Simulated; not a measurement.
Task: band-curvature effective masses by finite differences of CuCl, space group R3m, with the program's Python interface. Give the script and its output. Settings (first run): LDA, PAW, the default cutoff (420 eV here), 6×6×6 k-points, fixed occupations.

```yaml
crystal:
  lattice:
    - [1.91716, 1.10687, 3.06856]
    - [-1.91716, 1.10687, 3.06856]
    - [0.00000, -2.21374, 3.06856]
  atoms:
    - { symbol: Cu, position: [0.98729, 0.98729, 0.98729] }
    - { symbol: Cl, position: [0.24571, 0.24571, 0.24571] }
```

`mass.py`
```python
from dataclasses import dataclass
import warnings

import dft as az
import numpy as np


@dataclass(frozen=True)
class RunConfig:
    smearing: str = 'fixed'


settings = RunConfig()

warnings.simplefilter('ignore', az.DeckWarning)

lattice = az.Lattice.of(
    [1.917159, 1.106872, 3.06856],
    [-1.917159, 1.106872, 3.06856],
    [0.0, -2.213745, 3.06856],
)
sites = [
    ('Cu', [0.987294, 0.987294, 0.987294]),
    ('Cl', [0.245706, 0.245706, 0.245706]),
]
structure = az.Crystal(lattice=lattice)
for symbol, position in sites:
    structure = structure.atom(symbol, position)

base = (
    structure.calculation()
    .functional(az.Functional.LDA)
    .kpoints(6)
    .occupations(settings.smearing)
)
done = base.band_table().run(threads=1, pin='off')
data = done.report
levels = np.array(data['eigenvalues_ev'])
filled = round(data['n_electrons'] / 2)
edges = {'top filled band': (filled - 1, levels[:, filled - 1].argmax()), 'lowest empty band': (filled, levels[:, filled].argmin())}
gap = levels[:, filled].min() - levels[:, filled - 1].max()
print(f'gap on the mesh {gap:.3f} eV')
if gap <= 0.05:
    print('no gap: band-edge masses have no meaning here')
    edges = {}
reciprocal = 2 * np.pi * np.linalg.inv(done.lattice.cell_ang).T
step = 0.04  # 1/A

pairs = [(0, 1), (0, 2), (1, 2)]
moves = [sign * axis for axis in np.eye(3) for sign in (-1, 1)]
moves += [s1 * np.eye(3)[i] + s2 * np.eye(3)[j] for i, j in pairs for s1 in (1, -1) for s2 in (1, -1)]
for name, (band, index) in edges.items():
    together = int(np.sum(np.abs(levels[index] - levels[index, band]) < 2e-3))
    print(name, 'at k =', np.round(data['kpoints_frac'][index], 4), f'E = {levels[index, band]:.4f} eV, degeneracy {together}')
    centre = np.array(data['kpoints_frac'][index]) @ reciprocal
    points = [centre] + [centre + step * move for move in moves]
    table = base.band_structure(points, intervals=1, cartesian=True).run(threads=1, pin='off').band_structure().channels[0].eigenvalues_ev
    if together > 1:
        level = np.flatnonzero(np.abs(levels[index] - levels[index, band]) < 2e-3)
        along = (table[1, level] + table[2, level] - 2 * table[0, level]) / step ** 2
        print('  degenerate level, no single mass tensor; masses of its branches along x:', np.round(7.61996 / along, 3), 'm_e')
        continue
    e = table[:, band]
    hessian = np.diag((e[1:7:2] + e[2:7:2] - 2 * e[0]) / step ** 2)
    for (i, j), (pp, pm, mp, mm) in zip(pairs, e[7:].reshape(3, 4)):
        hessian[i, j] = hessian[j, i] = (pp - pm - mp + mm) / (4 * step ** 2)
    curvatures, axes = np.linalg.eigh(hessian)
    slope = (e[2:7:2] - e[1:7:2]) / (2 * step)
    print('  slope (eV A):', np.round(slope, 3) + 0.0, '' if np.abs(slope).max() < 0.05 else '- no extremum here, so these are local curvatures and no band-edge masses')
    for curvature, axis in zip(curvatures, axes.T):
        print(f'  principal mass {7.61996 / curvature:8.3f} m_e along', np.round(axis, 2) + 0.0)
```

```console
$ python mass.py
gap on the mesh 0.401 eV
top filled band at k = [0. 0. 0.] E = 7.1568 eV, degeneracy 2
  degenerate level, no single mass tensor; masses of its branches along x: [-0.243 -1.652] m_e
lowest empty band at k = [0. 0. 0.] E = 7.5575 eV, degeneracy 1
  slope (eV A): [0. 0. 0.]
  principal mass    0.235 m_e along [ 0.    0.02 -1.  ]
  principal mass    0.176 m_e along [0.   1.   0.02]
  principal mass    0.176 m_e along [-1.  0.  0.]
```

Reading the output:
- No spin polarisation was allowed.
- Semilocal gaps usually lie well under measured ones.
- Without a Hubbard U or exact exchange, semilocal functionals often make such 3d compounds metallic or too weakly gapped.
- The structure comes from a database of computed cells and needn't be a stable or known phase.
- Levels are Kohn-Sham eigenvalues on this mesh.
- The masses are finite-difference curvatures at extrema found on a coarse mesh, which needn't be the true band edges; a step that is long against the gap makes them too heavy. Negative values are curvatures of valence bands (the hole mass is their size). Spin-orbit coupling is left out, and light masses scale with the Kohn-Sham gap.
- Run time: 9.1 s on 1 thread of Arm Neoverse V1 (shared host), peak memory 0.37 GiB.

(Lines on the test bed's own set-up are left out of the output.)
